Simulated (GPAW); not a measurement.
# SiO2 (R32) in GPAW: further runs

One crystal, SiO2, is run at these levels: PBE, RPBE, vdW-DF2, optB88-vdW, PBEsol; tasks: single point.

Program: GPAW 26.7.0. These are calculated values, not measurements. Logs are shortened: lines on timing, memory, paths and dates and some standing lists are left out, and cuts for length are marked. The log counts tension as positive stress, the text compression.

### 1 The crystal as given

It takes space group R32 (No. 155, trigonal). The conventional cell has a = 7.951 Å, b = 7.951 Å, c = 7.850 Å, α = 90.00°, β = 90.00°, γ = 120.00°. Around Si (site symmetry 2) lie 4 O at 1.61 to 1.62 Å. O (site symmetry 2) has 2 Si at 1.61 Å as nearest neighbours. O (site symmetry 2) has 2 Si at 1.62 Å as nearest neighbours.

The cell comes from a database or a generator and needn't be the stable form of this composition.

### 2 Single point, PBE

run.py

```python
from ase.dft.bandgap import bandgap
from ase.io import read, write
from ase.units import GPa
from gpaw import GPAW, PW

atoms = read('POSCAR')

calc = GPAW(mode=PW(800),
            xc='PBE',
            kpts={'size': (4, 4, 4), 'gamma': True},
            occupations={'name': 'fermi-dirac', 'width': 0.05},
            nbands=43,
            convergence={'density': 1e-05, 'energy': 1e-05},
            maxiter=150,
            txt='gpaw.txt')
atoms.calc = calc
energy = atoms.get_potential_energy()
forces = atoms.get_forces()
stress = atoms.get_stress()
calc.write('gs.gpw')
write('result.traj', atoms)
print(f'Energy: {energy:.6f} eV')
print('Forces (eV/A):')
print(forces.round(4))
print('Stress (GPa):', (stress / GPa).round(3))
print('Fermi level:', round(calc.get_fermi_level(), 4), 'eV')
print(f'Gap: {bandgap(calc)[0]:.4f} eV, direct: {bandgap(calc, direct=True)[0]:.4f} eV')
```

POSCAR

```
SiO2
1.0
    3.9755720963      2.2952976200      2.6165425814
   -3.9755720963      2.2952976200      2.6165425814
    0.0000000000     -4.5905952400      2.6165425814
Si O
3 6
Direct
    0.2843290800      0.5000000000      0.7156709200
    0.5000000000      0.7156709200      0.2843290800
    0.7156709200      0.2843290800      0.5000000000
    0.3335183350      0.6664816650      0.0000000000
    0.6664816650      0.0000000000      0.3335183350
    0.0000000000      0.3335183350      0.6664816650
    0.6905117700      0.5000000000      0.3094882300
    0.5000000000      0.3094882300      0.6905117700
    0.3094882300      0.6905117700      0.5000000000
```

Potentials or basis: GPAW PAW data sets (gpaw-data 1.2.1), pw.

Started as:

```bash
$ OMP_NUM_THREADS=1 python run.py
```

gpaw.txt:

```text
__  _  _
 | _ |_)|_||  |
 |__||  | ||/\| - 26.7.0

Input parameters:
  mode=PW(ecut=800.0),
  convergence={'density': 1e-05, 'energy': 1e-05},
  kpts=MonkhorstPack(size=(4, 4, 4), gamma=True),
  maxiter=150,
  nbands=43,
  occupations=Occupations(name='fermi-dirac', width=0.05),
  xc=XC(name='PBE')

Diagonalizing LCAO Hamiltonian
Converting LCAO to pw mode

           Si  O
        O       Si
         Si  O
                   O
        O

Atoms  # Å, Bohr magnetons
|   | symbol |         x |         y |        z |    initial magnetic moments |
|---|--------|-----------|-----------|----------|-----------------------------|
| 0 |     Si | -0.857415 | -1.485087 | 3.924814 | ( 0.0000,  0.0000,  0.0000) |
| 1 |     Si | -0.857415 |  1.485087 | 3.924814 | ( 0.0000,  0.0000,  0.0000) |
| 2 |     Si |  1.714831 |  0.000000 | 3.924814 | ( 0.0000,  0.0000,  0.0000) |
| 3 |      O | -1.323720 |  2.295298 | 2.616543 | ( 0.0000,  0.0000,  0.0000) |
| 4 |      O |  2.649646 | -0.001274 | 2.616543 | ( 0.0000,  0.0000,  0.0000) |
| 5 |      O | -1.325926 | -2.294024 | 2.616543 | ( 0.0000,  0.0000,  0.0000) |
| 6 |      O |  0.757393 |  1.311844 | 3.924814 | ( 0.0000,  0.0000,  0.0000) |
| 7 |      O |  0.757393 | -1.311844 | 3.924814 | ( 0.0000,  0.0000,  0.0000) |
| 8 |      O | -1.514787 |  0.000000 | 3.924814 | ( 0.0000,  0.0000,  0.0000) |

Unit cell  # Å
| periodic |         x |         y |        z |  lengths |    angles |
|----------|-----------|-----------|----------|----------|-----------|
|      yes |  3.975572 |  2.295298 | 2.616543 | 5.283925 | 97.595668 |
|      yes | -3.975572 |  2.295298 | 2.616543 | 5.283925 | 97.595668 |
|      yes |  0.000000 | -4.590595 | 2.616543 | 5.283925 | 97.595668 |

Number of symmetries: 6
Symmetry operations  # r_c * U_cc + t_c -> r_c
|   | kind |            matrix            |
|---|------|------------------------------|
| 0 |  E   |  1, 0, 0,  0, 1, 0,  0, 0, 1 |
| 1 |  C3  |  0, 1, 0,  0, 0, 1,  1, 0, 0 |
| 2 |  C3  |  0, 0, 1,  1, 0, 0,  0, 1, 0 |
| 3 |  C2  |  0, 0,-1,  0,-1, 0, -1, 0, 0 |
| 4 |  C2  |  0,-1, 0, -1, 0, 0,  0, 0,-1 |
| 5 |  C2  | -1, 0, 0,  0, 0,-1,  0,-1, 0 |

BZ-sampling:
  Number of BZ points: 64
  Number of IBZ points: 13

  Monkhorst-Pack size: [4, 4, 4]
  Monkhorst-Pack shift: [0.125, 0.125, 0.125]

K-points  # in reciprocal-cell coordinates
|     |                                coordinates |     weight |
|-----|--------------------------------------------|------------|
|   0 | (  0.00000000,   0.00000000,   0.00000000) | 0.01562500 |
|   1 | (  0.25000000,   0.00000000,  -0.25000000) | 0.09375000 |
|   2 | (  0.25000000,   0.00000000,   0.00000000) | 0.09375000 |
|   3 | (  0.25000000,   0.25000000,  -0.25000000) | 0.09375000 |
|   4 | (  0.25000000,   0.25000000,   0.00000000) | 0.09375000 |
|   5 | (  0.25000000,   0.25000000,   0.25000000) | 0.03125000 |
|   6 | (  0.50000000,   0.00000000,   0.00000000) | 0.04687500 |
|   7 | (  0.50000000,   0.25000000,  -0.25000000) | 0.09375000 |
|   8 | (  0.50000000,   0.25000000,   0.00000000) | 0.18750000 |
|   9 | (  0.50000000,   0.25000000,   0.25000000) | 0.09375000 |
| ... |                                            |            |
|  12 | (  0.50000000,   0.50000000,   0.50000000) | 0.01562500 |

Plane wave coefficients: 7378
Cutoff: 800.0 eV

Spin-components: 1 (collinear spins)
Bands:           43
Projectors:      45
Spin-degeneracy: 2
Datatype:        complex128

Parallelization:
  kpt:    1
  domain: 1
  band:   1

Density:
  Valence electrons: 48.0
  Components: 1
  Grid points: [35 35 35]
  Charge: 0.0  # |e|

Potential:
  Grid points: [35 35 35]

species:
  Si:
    name:    Silicon
    Z:       14.0
    valence: 4
    core:    10
    charge:  0.0  # [|e|]
    compensation charges:
      type: gauss
      rc: 0.33  # [Å]
      lmax: 2
    cutoffs:
      filter: 1.86  # [Å]
      core: 2.06  # [Å]
    projectors
    | kind |    occ | energy [eV] | rcut [Å] |
    |------|--------|-------------|----------|
    |   3s |  2.000 |     -10.812 |    1.058 |
    |   3p |  2.000 |      -4.081 |    1.058 |
    |    s |        |      16.399 |    1.058 |
    |    p |        |      23.130 |    1.058 |
    |    d |        |       0.000 |    1.058 |

    Using partial waves for Si as LCAO basis

  O:
    name:    Oxygen
    Z:       8.0
    valence: 6
    core:    2
    charge:  0.0  # [|e|]
    compensation charges:
      type: gauss
      rc: 0.21  # [Å]
      lmax: 2
    cutoffs:
      filter: 1.17  # [Å]
      core: 0.83  # [Å]
    projectors
    | kind |    occ | energy [eV] | rcut [Å] |
    |------|--------|-------------|----------|
    |   2s |  2.000 |     -23.961 |    0.688 |
    |   2p |  4.000 |      -9.029 |    0.598 |
    |    s |        |       3.251 |    0.688 |
    |    p |        |      18.182 |    0.598 |
    |    d |        |       0.000 |    0.619 |

    Using partial waves for O as LCAO basis

Reference energy: -35904.146557  # eV

eigensolver:
  PPCG
  Converge bands: occupied
  niter=2

density mixing:
  MSR1-Mixer
  Pratt-step length: 0.05
  Maximum mixing coefficient: 0.75
  Old densities: 10
  SVD Regularization: 0.005
  Good broyden scale: 1.0
  Trust region scale: 1.0
  Backstep threshold: 4.0
  History deletion threshold: 6.0
  Fourier metric: weight=20.0, sigma=0.015

occupation numbers:
  Fermi-Dirac:
    width: 0.0500  # eV

poisson solver:
  ecut: 6400.0  # eV

xc functional:
  name: PBE with 2 nearest neighbor stencil

convergence criteria:
- Maximum integral of absolute [dens]ity change: 1e-05 electrons / valence electron
- Maximum [total energy] change in last 3 cyles: 1e-05 eV / valence electron
- Maximum integral of absolute [eigenst]ate change: 4e-08 eV^2 / valence electron
maximum number of iterations: 150

SCF iterations
|iter     | |      energy | eigst |  dens |
|---------|-|-------------|-------|-------|
|iter:   1| |  -79.668600 | +0.62 |       |
|iter:   2| |  -77.806848 | -1.37 | -0.69 |
|iter:   3| |  -71.296661 | -0.61 | -0.73 |
|iter:   4| |  -71.401203 | -2.59 | -1.37 |
|iter:   5| |  -71.447084 | -3.03 | -1.67 |
|iter:   6| |  -71.444690 | -3.73 | -2.30 |
|iter:   7| |  -71.444796 | -5.44 | -2.97 |
|iter:   8| |  -71.444820c| -6.53 | -3.34 |
|iter:   9| |  -71.444821c| -7.96c| -4.21 |
|iter:  10| |  -71.444821c| -8.03c| -4.85 |
|iter:  11| |  -71.444821c| -9.01c| -5.61c|

Converged in 11 steps
Energy contributions relative to reference atoms: (reference = -35904.146557)

Energy contributions:
  Kinetic:          91.602888
  Coulomb:         -85.364163
  Zero:              1.243332
  External:          0.000000
  Xc:              -78.926878
  Entropy:          -0.000000
  Spinorbit:         0.000000
  ----------------------------
  Free energy:     -71.444821
  Extrapolated:    -71.444821

dipole moment: (0.000000, -0.000000, -21.919012)  # |e|*Ang

Fermi level: 0.668
Eigenvalues  # (at kpt = [0.000, 0.000, 0.000])
| band index |      eig [eV] | occ [0-2] |
|------------|---------------|-----------|
|          0 |       -19.902 |     2.000 |
|        ... |               |           |
|         16 |        -2.320 |     2.000 |
|         17 |        -2.320 |     2.000 |
|         18 |        -2.269 |     2.000 |
|         19 |        -1.391 |     2.000 |
|         20 |        -1.391 |     2.000 |
|         21 |        -0.923 |     2.000 |
[... 8 lines left out ...]
|         30 |         9.696 |     0.000 |
|         31 |        10.491 |     0.000 |
|        ... |               |           |
|         42 |        15.103 |     0.000 |

Gap: 5.757 eV
Transition (v -> c):
  (s=0, k=0, n=23, [0.00, 0.00, 0.00]) -> (s=0, k=0, n=24, [0.00, 0.00, 0.00])
No difference between direct/indirect transitions

Forces  # eV/Ang
|        x |        y |        z |
|----------|----------|----------|
|  0.09696 |  0.16795 |  0.00000 |  # Si   0
|  0.09696 | -0.16795 |  0.00000 |  # Si   1
| -0.19393 |  0.00000 |  0.00000 |  # Si   2
| -0.54744 | -0.00000 |  0.00000 |  # O    3
|  0.27372 |  0.47409 | -0.00000 |  # O    4
|  0.27372 | -0.47409 | -0.00000 |  # O    5
|  0.36040 |  0.62423 | -0.00000 |  # O    6
|  0.36040 | -0.62423 | -0.00000 |  # O    7
| -0.72080 | -0.00000 |  0.00000 |  # O    8

Stress tensor  # eV/Ang^3
|         x |         y |         z |
|-----------|-----------|-----------|
| -0.041907 | -0.000000 | -0.000000 |
| -0.000000 | -0.041907 | -0.000000 |
| -0.000000 | -0.000000 | -0.044333 |

# Writing to gs.gpw (mode='')
```

Wall time 73 s (1 thread of Arm Neoverse V2, shared host); peak memory 0.31 GiB.

Results:

- Free energy: -71.4448 eV
- Pressure: 6.8 GPa
- Largest force: 0.721 eV/Å
- Band gap on the k mesh: 5.76 eV, direct

Forces in eV/Å, atoms in the order of the input:
```
Si   0.097  0.168  0.000
Si   0.097 -0.168  0.000
Si  -0.194  0.000  0.000
O   -0.547  0.000  0.000
O    0.274  0.474  0.000
O    0.274 -0.474  0.000
O    0.360  0.624  0.000
O    0.360 -0.624  0.000
O   -0.721  0.000  0.000
```

(Continued in part 2 of 3.)
